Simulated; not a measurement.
# Sb2Os: response to a stretch of c alone

An exercise on one series of results from a longer session: the logs are not shown, and one member is left open.

Method: DFT LDA, scalar-relativistic, plane waves, PAW.

2 further runs of the same task are left out: 2 set aside as unsound or not needed.

## Starting point

It takes space group Pnnm (No. 58, orthorhombic). Conventional cell: a = 5.918 Å, b = 6.649 Å, c = 3.188 Å, α = 90.00°, β = 90.00°, γ = 90.00°. Sb (site symmetry m) has 3 Os at 2.61 to 2.64 Å and 1 Sb at 2.86 Å in its first shell of neighbours. Os (site symmetry 2/m) has 6 Sb at 2.61 to 2.64 Å in its first shell of neighbours.

As a file:

```cif
data_structure
_symmetry_space_group_name_H-M 'Pnnm'
_symmetry_Int_Tables_number 58
_cell_length_a 5.9180
_cell_length_b 6.6489
_cell_length_c 3.1876
_cell_angle_alpha 90.000
_cell_angle_beta 90.000
_cell_angle_gamma 90.000
_cell_volume 125.43
loop_
_atom_site_label
_atom_site_type_symbol
_atom_site_symmetry_multiplicity
_atom_site_Wyckoff_symbol
_atom_site_fract_x
_atom_site_fract_y
_atom_site_fract_z
_atom_site_occupancy
Sb1 Sb 4 g 0.18113 0.35777 0.00000 1
Os1 Os 2 a 0.00000 0.00000 0.00000 1
```

It is the result of an earlier relaxation at this level (volume 20.90 Å³/atom; gap on the mesh: 0.31 eV).

The unstrained cell was computed beforehand with the same settings: E(σ→0) = -47580.3996 eV for 6 atoms, gap 0.31 eV over the zone.

The first run:

File input.yaml:

```yaml
crystal:
  lattice:
    - [5.9180101953, 0.0, 0.0]
    - [0.0, 6.6489380243, 0.0]
    - [0.0, 0.0, 3.123868876]
  atoms:
    - { symbol: Sb, position: [0.1811254042, 0.3577749131, 0.0] }
    - { symbol: Sb, position: [0.8188745958, 0.6422250869, 0.0] }
    - { symbol: Sb, position: [0.6811254042, 0.1422250869, 0.5] }
    - { symbol: Sb, position: [0.3188745958, 0.8577749131, 0.5] }
    - { symbol: Os, position: [0.0, 0.0, 0.0] }
    - { symbol: Os, position: [0.5, 0.5, 0.5] }
basis:
  ecutwfc: 420
kpoints:
  mp_grid: { grid: [6, 6, 12] }
hamiltonian:
  xc: lda
scf:
  occupations: { method: gaussian, width: 0.02 }
output:
  forces: true
  stress: true
  eigenvalues: true
relax:
  adjacent_minimum: "off"
  f_tol: 0.008
  max_steps: 40
```

Launch:

```bash
$ dft run input.yaml --threads 1 --pin off --max-ram 2560MiB --backend cpu --events-out ev --progress --plain --runs-dir out
```

Among the steps run: Strain -2.0 %; Seeking the band edges at -2.0 %; Strain +2.0 %; Seeking the band edges at +2.0 %; The cell strained by -4.0 %; The gap over the whole zone at -4.0 %; At +4.0 %; Seeking the band edges at +4.0 %; Strain -6.0 %; Band edges over the zone at -6.0 %; At +6.0 %; Seeking the band edges at +6.0 %.

One table of the session follows, with a row left open; its other results are not shown here.

It belongs to the step «Energy, stress and gap against strain». Lengths are those of the vectors of the cell that was run; stresses in GPa:

| strain (%) | ΔE (meV/atom) | c (Å) |
| --- | --- | --- |
| -6.0 | 65.8 | 2.996 |
| -4.0 | 27.4 | 3.060 |
| -2.0 | ? | ? |
| +0.0 | 0.0 | 3.188 |
| +2.0 | 5.7 | 3.251 |
| +4.0 | 21.4 | 3.315 |
| +6.0 | 45.5 | 3.379 |

Estimate the missing values for strain (%) = -2.0.

Worked estimate for «ΔE (meV/atom)». A straight line through the neighbours (-4.0, 27.4) and (0.0, 0.0) gives 27.4 + (0.0 − 27.4) × (-2.0 + 4.0) / (0.0 + 4.0) = 13.7; a parabola fitted to 4 rows on both sides gives 6.4.

The run gave: ΔE (meV/atom): 6.4; c (Å): 3.124. In «ΔE (meV/atom)» the line misses by +7.3 and the parabola by 0.0.

ΔE is over the unstrained cell. Stress in GPa, positive in compression, on the Cartesian axes of the input.

Caveats from the session: Warnings in the runs' records: stress scf threshold loose.

Time and hardware: 15 timed runs behind this (inputs of 6 atoms) needed 46 s to 5.7 min of wall time each (median 2.1 min), on one thread of Arm Neoverse V1 or Arm Neoverse V2. Among them: LDA single point, 46 s; LDA relaxation (6 runs), 2.5 to 3 min each; LDA cell relaxation, 5.7 min. Each time covers all that its run computed. The hosts were shared, and the program was a development build.
